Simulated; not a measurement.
Space group C2/m (No. 12). a = 8.872 Å, b = 3.294 Å, c = 7.558 Å, α = 90.00°, β = 119.06°, γ = 90.00°
| atom | site | symmetry | x | y | z |
| --- | --- | --- | --- | --- | --- |
| Nb | 4i | m | 0.3402 | 0.5000 | 0.7993 |
| P | 4i | m | 0.0968 | 0.5000 | 0.9012 |
| P | 4i | m | 0.1332 | 0.0000 | 0.5264 |

Equation of state of this NbP$_{2}$ structure (not necessarily the ground state), with shape and atoms relaxed at each volume where symmetry leaves them free. It has no gap at any of these volumes. Theory: DFT r2SCAN, scalar-relativistic, plane waves, PAW.

Settings: cutoff 500 eV, Γ-centred mesh 12×12×6 on the computed 6-atom cell, Gaussian smearing of 0.10 eV; no spin polarisation.

```json
{"V (Å³/atom)": "15.126", "E − E(largest V) (meV/atom)": "5.91", "P (GPa)": "11.12"}
{"V (Å³/atom)": "15.609", "E − E(largest V) (meV/atom)": "-18.36", "P (GPa)": "5.14"}
{"V (Å³/atom)": "16.092", "E − E(largest V) (meV/atom)": "-25.90", "P (GPa)": "0.00"}
{"V (Å³/atom)": "16.575", "E − E(largest V) (meV/atom)": "-19.10", "P (GPa)": "-4.40"}
{"V (Å³/atom)": "17.057", "E − E(largest V) (meV/atom)": "0.00", "P (GPa)": "-8.17"}
```

Task: Fit a third-order Birch–Murnaghan equation to E(V).

Result: V0 = 16.09 Å³/atom, B0 = 158 GPa, B0' = 4.1.

Wall-clock times with 6 atoms in the input, where recorded: r2SCAN cell relaxation, 3.5 min; r2SCAN fixed-volume relaxation (3 runs), 3 to 4 min each. They ran on one thread of Intel Xeon 6975P-C (Granite Rapids). The times give a sense of scale, and aren't a controlled comparison. The hosts were shared, so the times are rough. The program was a development build.
